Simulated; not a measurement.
## How much do the gradients of Na₂H₆PtO₆ depend on the method?

Cell: a structure deposited in the COD, ions relaxed with PBE at fixed cell.

```cif
data_Na2H6PtO6
_symmetry_space_group_name_H-M 'P-3'
_symmetry_Int_Tables_number 147
_cell_length_a 5.8310
_cell_length_b 5.8310
_cell_length_c 4.7550
_cell_angle_alpha 90.000
_cell_angle_beta 90.000
_cell_angle_gamma 120.000
loop_
_atom_site_label
_atom_site_type_symbol
_atom_site_symmetry_multiplicity
_atom_site_Wyckoff_symbol
_atom_site_fract_x
_atom_site_fract_y
_atom_site_fract_z
Na Na 2 d 0.3333 0.6667 0.0553
H H 6 g 0.3244 0.1445 0.3961
Pt Pt 1 a 0.0000 0.0000 0.0000
O O 6 g 0.2976 0.0202 0.2431
```

One atom of each set is listed.

First run. Computed with an electronic-structure code: DFT, PBE, plane waves and PAW, scalar-relativistic, 420 eV cutoff, Γ-centred 5×5×5 k-points, Fermi–Dirac smearing 0.02 eV.

```tsv
site	V_zz (10²¹ V/m²)	η
Na	0.61	0.00
H	3.67	0.08
Pt	1.52	0.00
O	-13.01	0.73
```

Second run. The same atoms and settings, except that the functional is r2SCAN and the cutoff is 500 eV.

(1) Given the first result, estimate the second.

Results:

(1) 

```csv
site,V_zz,η,change of V_zz
Na,0.60,0.00,-0.01
H,3.58,0.08,-0.09
Pt,1.46,0.00,-0.06
O,-13.39,0.72,-0.38
```

The largest change of V_zz is on O, from -13.01 to -13.39. In per cent, |V_zz| changes by -1 on Na, -2 on H, -4 on Pt, +3 on O (all sites that start above 0.5).

Spin–orbit coupling is left out, which by the program's warning shifts gradients at and beside heavy atoms such as Pt by some per cent, and by up to a factor of two.
For the second run: At this cell the principal stresses reach 5 GPa in size with r2SCAN, which can matter for small gradients. The largest force is 0.4 eV/Å, so the atoms aren't at the calculated equilibrium and relaxing them would move these values. With these PAW files V_zz is typically within 2 to 3 % of all-electron values, but misses above 10 % occur on Pt.

Of two timed runs behind this (inputs of 15 atoms), the shorter needed 25 s of wall time and the longer 51 s, on one thread of Intel Xeon Platinum 8375C (Ice Lake). Launch command: `dft run input.yaml --threads 1 --pin off --max-ram 2560MiB --backend cpu --events-out ev --progress --plain --runs-dir out`. The hosts were shared, so the times are rough. The program was a development build.
